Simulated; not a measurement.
Al2O3 (C2/c): the band gap by level of theory

All numbers come from a plane-wave code. The values are computed, spin-unpolarised, and not measurements.

Structure: a 10-atom cell of Al2O3 (C2/c) from a materials database, at its r2SCAN minimum. Space group C2/c (No. 15), monoclinic; a = 8.739 Å, b = 5.705 Å, c = 5.090 Å, β = 114.4° in the conventional setting, 11.55 Å³ an atom. Around Al lie 5 O at 1.76–1.99 Å; around O lie 3 Al at 1.76–1.88 Å; around O lie 4 Al at 1.86–1.99 Å.

On this one geometry the levels give:
```json
{"level": "r2SCAN", "k mesh": "6×6×6", "gap (eV)": "5.43", "kind": "indirect", "edges": "(-0.104, -0.104, 0.073) → Γ", "least direct gap (eV)": "5.44", "rough cost": "30 core-seconds"}
{"level": "HSE06", "k mesh": "4×4×4", "gap (eV)": "6.54", "kind": "indirect", "edges": "(-0.104, -0.104, 0.073) → Γ", "least direct gap (eV)": "6.55", "rough cost": "4 core-minutes"}
{"level": "PBE0", "k mesh": "4×4×4", "gap (eV)": "7.29", "kind": "indirect", "edges": "(-0.104, -0.104, 0.073) → Γ", "least direct gap (eV)": "7.30", "rough cost": "4 core-minutes"}
```
Wave cutoffs: 420 eV, 500 eV (r2SCAN).
Points off the special ones are mesh points or PBE's searched band edges, reused at the other levels. PBE's own run along the path (4.79 eV) came before the search for the edges and missed one, so it isn't listed.
Costs come from shared machines and give only the order. The runs had 4 threads of Arm Neoverse V2, on a shared host.

With HSE06 the valence top lies at k = (-0.104, -0.104, 0.073) and the conduction bottom at Γ, 6.54 eV higher; the smallest vertical gap, at Γ, is 6.55 eV. Least and direct gap differ so little that the kind isn't settled.

Direct and least gap lie within 0.04 eV at some levels, so the kind of gap isn't settled.

r2SCAN (ground state on 4×4×4): ε∞: a tensor with principal values 2.53, 2.54, 2.65. Born charges, averaged over directions: Al +2.69, O -1.87 to -1.75 e.

On the PBEsol cell (a = 8.765 Å, b = 5.734 Å, c = 5.101 Å, β = 114.2°), with PBEsol: All optical modes at Γ are real, from 189 to 863 cm⁻¹ without the longitudinal term; this says nothing of other wave vectors. With the long-range field the highest mode reaches 985 cm⁻¹. ε∞: a tensor with principal values 2.68, 2.69, 2.83. With the ions relaxed, ε⁰ is a tensor with principal values 4.7, 5.4, 10.0. Born charges, averaged over directions: Al +2.67, O -1.86 to -1.74 e.

Coordinates of k points refer to the reciprocal vectors of the primitive cell of the runs.

The meshes of the hybrids are coarse, so their gaps aren't converged to the digits shown.
